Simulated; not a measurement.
**EuS: convergence with k mesh**

Crystal: EuS.

```
Eu S
1.0
     0.00000    2.97850    2.97850
     2.97850    0.00000    2.97850
     2.97850    2.97850    0.00000
Eu S
1 1
Direct
  0.00631 0.00077 0.00368
  0.50938 0.48835 0.50507
```

The cell isn't the ideal one: atoms moved at random, drawn with an rms of 0.05 Å.

* Program: an electronic-structure code
* Task: convergence study
* Functional: LDA
* Potentials or basis: built-in PAW
* Cutoff: 420 eV (not typed: the program's choice for these potentials)
* k mesh: 3 × 3 × 3
* Occupations: gaussian, width 0.1 eV
* Spin: collinear spin, ferromagnetic start
* Starting moments: [7.0, 0.0] μB
* Hubbard terms: Eu f U = 4 eV

These are the settings of the first run; the series varies k mesh, with any setting tied to it.

Hardware: 2 threads of Arm Neoverse V2, on a shared host.

| k mesh | energy less the tightest run, at zero smearing (meV/atom) | pressure (GPa) | largest force (eV/Å) | absolute moment (μB) | SCF cycles | CPU time (s) | peak memory (GiB) |
| --- | --- | --- | --- | --- | --- | --- | --- |
| 3 × 3 × 3 | 41.47 | -3.94 | 0.045 | 7.10 | 15 | 8.2 | 0.35 |
| 4 × 4 × 4 | 10.15 | -4.63 | 0.087 | 7.12 | 14 | 16 | 0.38 |
| 5 × 5 × 5 | 3.21 | -4.63 | 0.094 | 7.12 | 12 | 27 | 0.42 |
| 6 × 6 × 6 | 1.14 | -4.73 | 0.100 | 7.12 | 14 | 48 | 0.53 |
| 7 × 7 × 7 | 0.52 | -4.72 | 0.101 | 7.12 | 14 | 74 | 0.66 |
| 9 × 9 × 9 | 0.11 | -4.74 | 0.102 | 7.12 | 13 | 150 | 1.1 |
| 11 × 11 × 11 | 0.02 | -4.74 | 0.103 | 7.12 | 14 | 300 | 1.7 |
| 13 × 13 × 13 | 0.00 | -4.74 | 0.103 | 7.12 | 14 | 520 | 2.6 |

Against the tightest run, the energy stays within 1 meV/atom from 7 × 7 × 7 on; the pressure stays within 0.1 GPa from 6 × 6 × 6 on; the largest force stays within 0.005 eV/Å from 6 × 6 × 6 on; the absolute moment stays within 0.02 μB from 4 × 4 × 4 on. Meshes of other sizes hit other points, so gaps and Fermi surfaces needn't settle smoothly. The tightest run that finished is the yardstick and may itself not be fully converged.

Caveat, for the tightest run too: the magnetic or orbital state may not be the lowest; odd divisions of the mesh miss points on the zone boundary, where band edges often lie, so the gap on the mesh can be too wide; spin-orbit coupling is left out, which moves the levels of the heavy elements; a cell with one magnetic atom can't hold antiferromagnetic order, which such compounds often take; the PAW data sets come from PBE, with cores solved anew for the run's functional, which leaves a small shift of forces and pressure. The state reached can hang on the start; a lower one may exist.
